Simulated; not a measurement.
# Computed properties of HfRu

```
Hf Ru
1.0
     3.22500    0.00000    0.00000
     0.00000    3.22500    0.00000
     0.00000    0.00000    3.22500
Hf Ru
1 1
Direct
  0.00000 0.00000 0.00000
  0.50000 0.50000 0.50000
```

Atoms are numbered in the order listed.

The cell is COD entry 1523508, as deposited and not checked against the literature; nothing was relaxed.

No spin–orbit coupling, which matters for the heavy atoms here.

All numbers are computed: DFT, PBE, all-electron LAPW, scalar-relativistic; DFT, PBE, PAW with the program's default frozen-core files, scalar-relativistic.

For LAPW: a Γ-centred 11×11×11 k mesh, Fermi–Dirac smearing of 0.08 eV, basis error target 0.5 meV/atom, no spin polarisation. PAW takes a cutoff of 420 eV at this cell. The runs share mesh, smearing and spin set-up. Values come from LAPW unless marked.

```yaml
Pressure_at_this_cell: 4.42 GPa
Band_gap: "none: bands cross the Fermi level, a metal"
Density_of_states_at_the_Fermi_level_0.2_eV_bin: 0.34 states/eV per cell
Löwdin_charges_with_0.15_e_of_the_cell_spilling_out_of_the_atomic_basis_so_their_sizes_and_signs_hang_on_that_basis: Hf1 0.25, Ru2 -0.10 e
Bader_charges_from_the_PAW_run: Hf1 +1.45, Ru2 -1.45 e
Volume_per_atom: 16.77 Å³
```

Cost: of two timed runs behind this (inputs of 2 atoms), the shorter took 16 s of wall time and the longer 44 s, on one thread (processor not recorded). The program was a development build.
